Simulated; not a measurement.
# TiO: how well frozen cores do, part 2 of 2

The same cell of TiO is computed with all-electron LAPW, PAW on the default files and datasets made for this crystal, to set the results side by side.

DFT PBE; a database cell (COD). «Crystal datasets» are all-electron PAW datasets made for this crystal. The steps go on from the part before.

**3. PAW on the default files**

Input file input.yaml:

```yaml
crystal:
  lattice:
    - [0.0, 2.1465, 2.1465]
    - [2.1465, 0.0, 2.1465]
    - [2.1465, 2.1465, 0.0]
  atoms:
    - { symbol: Ti, position: [0.0, 0.0, 0.0] }
    - { symbol: O, position: [0.5, 0.5, 0.5] }
kpoints:
  mp_grid: { grid: [16, 16, 16] }
  band_path:
    path:
      - [0.0, 0.0, 0.0]
      - [0.5, 0.0, 0.5]
      - [0.625, 0.25, 0.625]
      - [0.375, 0.375, 0.75]
      - [0.0, 0.0, 0.0]
      - [0.5, 0.5, 0.5]
      - [0.5, 0.25, 0.75]
      - [0.5, 0.0, 0.5]
    npoints: 14
scf:
  occupations: { method: fermi_dirac, width: 0.08 }
hamiltonian:
  xc: pbe
  pseudopotentials: { kind: paw }
output:
  forces: true
  stress: true
  eigenvalues: true
  efg: { contact_densities: true }
  populations: true
  bader: true
  dos: { projected: true, de: 0.2, e_range: [-14, 8] }
  write_density: true
  write_potential: true
  elf: true
  volumetric_format: npy
```

The run is started by

```bash
$ dft run input.yaml --threads 1 --pin off --max-ram 2048MiB --backend cpu --events-out ev --progress --plain --runs-dir out
```

Standard output:

```text
Engine: dft
Pseudopotentials: kind: paw
Pseudopotential: Ti, paw, valence charge 12, recommended cutoff 420 eV (normal)
Pseudopotential: O, paw, valence charge 6, recommended cutoff 420 eV (normal)
Functional definition: PBE
  parameter kappa = 0.804
  parameter beta = 0.06672455060314922
  exchange = pbe_x(kappa = kappa, mu = beta*pi^2/3)
  correlation = pbe_c(beta = beta)
Crystal: 2 atoms, lattice volume = 19.780 Å³
Basis set: ecut = 420 eV, 387 PW (Γ), exchange–correlation on 48×48×48 points (8 copies of the dense FFT grid, shifted against one another)
Bands: 13, of which v1, the nominal top of the filled ones, is band 9 counted from 1 (8 counted from 0)
Symmetry: 48 space group operations
Space group: Fm-3m (ITA 225), of the structure as read, at distance tolerance 2.7e-5 Å
k-points: 145 of 4096
Non-local potential: Ti, projectors of the file, l = 0: 3, l = 1: 2, l = 2: 3, l = 3: 1
Non-local potential: O, projectors of the file, l = 0: 2, l = 1: 2, l = 2: 1
PAW form: soft (Blöchl's): semilocal exchange-correlation on the pseudo side does not see the compensation charge
PAW one-centre angular grid: Ti, 590 points (default); XC on 64 Gauss nodes
PAW one-centre angular grid: O, 110 points (default); XC on 64 Gauss nodes
Initial density: superposition of atomic densities (neutral atoms: chi_scale 0, normalization atom), corrected by the library's trained network
Initial wavefunctions: pseudopotential atomic-orbital guess
Functional: x = pbe(κ = 0.804, μ = 0.2195149727645171), c = pbe(β = 0.06672455060314922)
SCF iter   1: F=—  HF=-3069.197597 eV  |F-HF|=—  |Δ(HF+E_count)|=         —  Δρ=4.13e-3  dr2=3.38e-3  ethr=1.77e-3  ⟨swp⟩=4.8  Hψ=19501  notcnv=0
automatic band count: the SCF goes on with 17 bands, as 13 were too few: the levels above may hold too much charge
preconditioner: auto → none  [metal: Δε(μ)=0.030 eV  Ē_g=15.510 eV  σ=0.080 eV  W_gap=0.09  n_scr=8 (ndim 8)  ℏωp=26.4 eV  f_vac=0.000  D(μ)=1.33/eV (n_scr^D=14)  sad-step TF]
SCF iter   2: F=—  HF=-3069.197012 eV  |F-HF|=—  |Δ(HF+E_count)|=   5.85e-4  Δρ=2.81e-3  dr2=1.77e-3  ethr=1.88e-5  ⟨swp⟩=1.0  Hψ=3625  notcnv=0
SCF iter   3: F=—  HF=-3069.196722 eV  |F-HF|=—  |Δ(HF+E_count)|=   2.90e-4  Δρ=3.89e-4  dr2=2.83e-5  ethr=9.82e-6  ⟨swp⟩=1.1  Hψ=2362  notcnv=0
SCF iter   4: F=—  HF=-3069.196741 eV  |F-HF|=—  |Δ(HF+E_count)|=   1.89e-5  Δρ=1.09e-4  dr2=1.52e-6  ethr=1.57e-7  ⟨swp⟩=2.2  Hψ=3323  notcnv=0
iter 5 did not close the SCF: its close was put off for the readings that it lacked (scf_convergence_deferred on its scf_iter line)
SCF iter   5: F=-3069.196740 eV  HF=-3069.196740 eV  |F-HF|=4.52e-8  |Δ(HF+E_count)|=   5.27e-7  Δρ=1.87e-5  dr2=5.50e-8  ethr=8.47e-9  ⟨swp⟩=2.0  Hψ=3486  notcnv=0
SCF iter   6: F=-3069.196740 eV  HF=-3069.196740 eV  |F-HF|=1.71e-10  |Δ(HF+E_count)|=   9.95e-9  Δρ=2.49e-6  dr2=4.71e-10  ethr=3.06e-10  ⟨swp⟩=6.4  Hψ=11207  notcnv=0
SCF 1 converged in 6 iterations: F = -3069.196740 eV  dr2 = 4.71e-10
NSCF: frozen V_eff on 99 k-points
SCF converged after 6 iterations
Free energy (F): -3069.196740 eV
Harris-Foulkes:  -3069.196740 eV  (|F-HF|=1.71e-10)
Internal energy: -3069.168934 eV  (E = F + TS)
E sigma→0 (E₀):  -3069.182837 eV
Entropy (-TS):   -0.027806 eV (-13.903 meV/atom)
Fermi energy:    17.314402 eV
--- Per-component energies (eV) ---
  E_band       = -100.887152
  E_kinetic    = 451.742910
  E_local      = -919.735918  (includes V_loc(G=0)·N_el)
  E_nonlocal   = 57.558961
  E_hartree    = 367.679685
  E_xc         = -172.486427
  E_vxc        = -217.922091  (∫ρ·V_xc dr)
  E_paw        = -1206.681169  (= ΣΔE_a)
  E_vpaw       = -207.893299  (= ΣTr[D̂ρ^β])
  E_aug_tail   = 0.002545  (compensation charges beyond the density's cutoff)
  E_ewald      = -1647.249522
  E_smearing   = -0.027806  (= −TS)
  E_closure    = 0.000000  (closes the sum)
  Σ components = -3069.196740   (vs F -3069.196740, Δ=0.00e0)
--- Forces (eV/Å), atoms counted from 1 ---
  atom   1  Ti    -0.00000000     0.00000000     0.00000000
  atom   2  O      0.00000000    -0.00000000     0.00000000
  max |Σ_I F_I| component: 2.24e-29 eV/Å
--- Stress (GPa, compression-positive) ---
       -1.686785      -0.000000       0.000000
        0.000000      -1.686785       0.000000
       -0.000000       0.000000      -1.686785
  P = ⅓ Tr σ = -1.6868 GPa (-16.868 kbar)
--- PAW observables at the nuclei: V_zz in 10²¹ V/m², potentials from the cell's mean, atoms counted from 1 ---
  atom   1  Ti V_zz =    -0.000000   η = 0.0000   by run symmetry: forbidden
            electrostatic potential = -2533.759168 V   contact ρ = 56777.314213 e/Å³
  atom   2  O  V_zz =    -0.000000   η = 0.0000   by run symmetry: forbidden
            electrostatic potential = -628.329457 V   contact ρ = 2155.802224 e/Å³
--- Band table (eV; the first three rows and the last of 145) ---
  k-point 0: bands = ["-40.7484", "-16.8049", "-16.8049", "-16.8049", "-4.9621", "11.6785", "11.6785", "11.6785", "16.3014", "16.3014", "16.3014", "17.5924", "17.5924", "17.9928", "29.4849", "36.1275", "36.1275"]
  k-point 1: bands = ["-40.7451", "-16.8312", "-16.8068", "-16.8068", "-4.9119", "11.4467", "11.5657", "11.5657", "16.3398", "16.3764", "16.3764", "17.7426", "17.7426", "18.2149", "29.5521", "35.9702", "36.0172"]
  k-point 2: bands = ["-40.7356", "-16.9055", "-16.8122", "-16.8122", "-4.7685", "10.8555", "11.2702", "11.2702", "16.4393", "16.5860", "16.5860", "18.1530", "18.1530", "18.8024", "29.6344", "35.6327", "35.6327"]
  k-point 144: bands = ["-40.6326", "-17.1469", "-17.1469", "-17.0324", "-3.9946", "9.5967", "9.6383", "9.6383", "17.0275", "17.0275", "18.9916", "19.2365", "20.1801", "27.1210", "27.1210", "27.8723", "31.3953"]
--- Löwdin populations: 2 sites ---
  site symbol       q [e]
     0     Ti     11.2354
     1      O      6.6883
  spilling = 0.004240 (of n_electrons = 18.000000)
--- Bader charges: 2 sites ---
  site symbol  charge [e]  shift [e]
     0     Ti      1.5161     0.0004
     1      O     -1.5161     0.0004
  estimated error of the sums over rays = 3.7e-4 e
```

Run time: 23 s. Hardware: 1 thread of Arm Neoverse N1, shared host.

Read from it: pressure -1.69 GPa; no gap.

| atom | Bader charge (e) | basin volume (Å³) |
| --- | --- | --- |
| Ti1 | +1.52 | 9.18 |
| O2 | -1.52 | 10.60 |

The fields are shown in the conventional cell of this run's space group, carried over from its grid by interpolation.

Density in a lattice plane of the grid's cell (edges 4.29 and 4.29 Å, at 0.000 of the third edge), which holds Ti and O.

Ten even steps from '0' (0.17 e/Å³) to '9' (10.22 e/Å³):
```
986310000235653200001368
654200000123332100000245
221000000001110000000012
000000000000000000000000
000000000000000000000000
000000000000000000000000
110000000012221000000001
332100000245654200000123
653200001368986310000235
764210001479997410001246
653200001368986310000235
332100000245654200000123
110000000012221000000001
000000000000000000000000
000000000000000000000000
000000000000000000000000
221000000001110000000012
654200000123332100000245
986310000235653200001368
997410001246764210001479
```
Columns run along the first of these edges and rows up along the second, over one cell in 24 and 20 even steps from the bottom left corner. Atoms in the plane (fractional): Ti at (0.00, 0.00), Ti at (0.50, 0.50), O at (0.00, 0.50), O at (0.50, 0.00).

ELF in the same plane.

Ten even steps from ' ' (0.00) to '@' (0.80):
```
..--**##==....++@@@@@@##++##@@@@@@++....==##**--
++**####==....==%%@@@@@@@@@@@@@@%%==....==####**
++**++==::....--**%%@@@@@@@@@@%%**--....::==++**
::::::........::--==++******++==--::........::::
::::..................::::......................
****++==--::........::::::::::........::--==++**
@@@@@@%%**--....::==++**++**++==::....--**%%@@@@
@@@@@@@@%%==....==####**++**####==....==%%@@@@@@
++##@@@@@@++....==##**--..--**##==....++@@@@@@##
::==%%@@@@++::..==**==      ==**==..::++@@@@%%==
++##@@@@@@++....==##**--..--**##==....++@@@@@@##
@@@@@@@@%%==....==####**++**####==....==%%@@@@@@
@@@@@@%%**--....::==++**++**++==::....--**%%@@@@
****++==--::........::::::::::........::--==++**
::......................::::..................::
::::::........::--==++******++==--::........::::
++**++==::....--**%%@@@@@@@@@@%%**--....::==++**
++**####==....==%%@@@@@@@@@@@@@@%%==....==####**
..--**##==....++@@@@@@##++##@@@@@@++....==##**--
    ==**==..::++@@@@%%==::==%%@@@@++::..==**==  
```
Columns run along the first of these edges and rows up along the second, over one cell in 24 and 20 even steps from the bottom left corner. Atoms in the plane (fractional): Ti at (0.00, 0.00), Ti at (0.50, 0.50), O at (0.00, 0.50), O at (0.50, 0.00).

Both are smooth fields of the valence electrons: close to the nuclei they are not physical.

The highest ELF values outside the cores: 0.82 in the shell around O, 0.6 Å from O.

**4. Datasets made for this crystal**

Changes to input.yaml since step 3:

```diff
@@ -20,3 +20,3 @@
       - [0.5, 0.0, 0.5]
-    npoints: 14
+    npoints: 8
 scf:
@@ -25,3 +25,3 @@
   xc: pbe
-  pseudopotentials: { kind: paw }
+  pseudopotentials: { kind: all_electron, datasets: crystal }
 output:
@@ -31,8 +31 @@
   efg: { contact_densities: true }
-  populations: true
-  bader: true
-  dos: { projected: true, de: 0.2, e_range: [-14, 8] }
-  write_density: true
-  write_potential: true
-  elf: true
-  volumetric_format: npy
```

The run is started by

```bash
$ dft run input.yaml --threads 1 --pin off --max-ram 2048MiB --backend cpu --events-out ev --progress --plain --runs-dir out
```

Standard output, shortened:

```text
[...]
band count auto-derived: 15 (N_el = 18.0; filled up to band 9; 13 by the electrons, moments and atoms)
[...]
[... 1 set-up line as earlier in the session ...]
Pseudopotential: Ti, paw, valence charge 12, recommended cutoff 400 eV (normal), Koelling and Harmon's equation, gaussian nucleus
Pseudopotential: O, paw, valence charge 6, recommended cutoff 400 eV (normal), Koelling and Harmon's equation, gaussian nucleus
[... 1 set-up line as earlier in the session ...]
[...]
Crystal: 2 atoms, lattice volume = 19.780 Å³
Basis set: ecut = 400 eV, 339 PW (Γ), exchange–correlation on 40×40×40 points (8 copies of the dense FFT grid, shifted against one another)
Bands: 15, of which v1, the nominal top of the filled ones, is band 9 counted from 1 (8 counted from 0)
[... 2 set-up lines as earlier in the session ...]
k-points: 145 of 4096
[...]
        0.000000      -1.705681       0.000000
        0.000000       0.000000      -1.705681
  P = ⅓ Tr σ = -1.7057 GPa (-17.057 kbar)
--- PAW observables at the nuclei: V_zz in 10²¹ V/m², potentials from the cell's mean, atoms counted from 1 ---
  atom   1  Ti V_zz =    +0.000000   η = 0.0000   by run symmetry: forbidden
            electrostatic potential = -2533.697009 V   contact ρ = 56824.738092 e/Å³
  atom   2  O  V_zz =    +0.000000   η = 0.0000   by run symmetry: forbidden
            electrostatic potential = -628.379288 V   contact ρ = 2156.328493 e/Å³
--- Band table (eV; the first three rows and the last of 145) ---
  k-point 0: bands = ["-40.3541", "-16.4113", "-16.4113", "-16.4113", "-4.5598", "12.0766", "12.0766", "12.0766", "16.6958", "16.6958", "16.6958", "17.9856", "17.9856", "18.3949", "29.9012"]
[...]
  guard bands above this table: 0 of the run's 15 bands, where the rule asks 2: the bands that hold charge and the lowest empty level above them stay in the table. A level can be missing at the table's top as with no guard band: raise scf.n_extra_bands
```

Wall time 28 s (1 thread of Arm Neoverse N1, shared host).

This run gives: pressure -1.71 GPa; no gap.

| atom | contact density (e/Å³) |
| --- | --- |
| Ti1 | 56824.74 |
| O2 | 2156.328 |

**5. Side by side**

| method | pressure (GPa) | SCF cycles, all passes |
| --- | --- | --- |
| LAPW | -1.71 | 8 |
| PAW | -1.69 | 6 |
| crystal datasets | -1.71 | 8 |

**6. Outcome**

The summary covers parts 1 to 2.

```
           quantity                                              value
           pressure  LAPW -1.71, PAW -1.69, crystal datasets -1.71 GPa
         gap (LAPW)                                               none
Bader charges (PAW)                              Ti1 +1.52, O2 -1.52 e
  highest ELF (PAW)                                0.82, 0.59 Å from O
```

**Reading.** The pressure of -1.7 GPa pushes the cell to shrink, with the atoms held in place. Bands cross the Fermi level: the crystal is a metal at this level. Ti 3d carries the largest share, 91 %, of the projected states within 0.3 eV of the Fermi level. The projection holds only the free atom's occupied shells (Ti 4s, Ti 3d, O 2s, O 2p in this range). In pressure, PAW differs from LAPW by +0.02 GPa. The price, with the outputs that each input asks for: 65 s for LAPW against 23 s for PAW, about 2.8 to one.
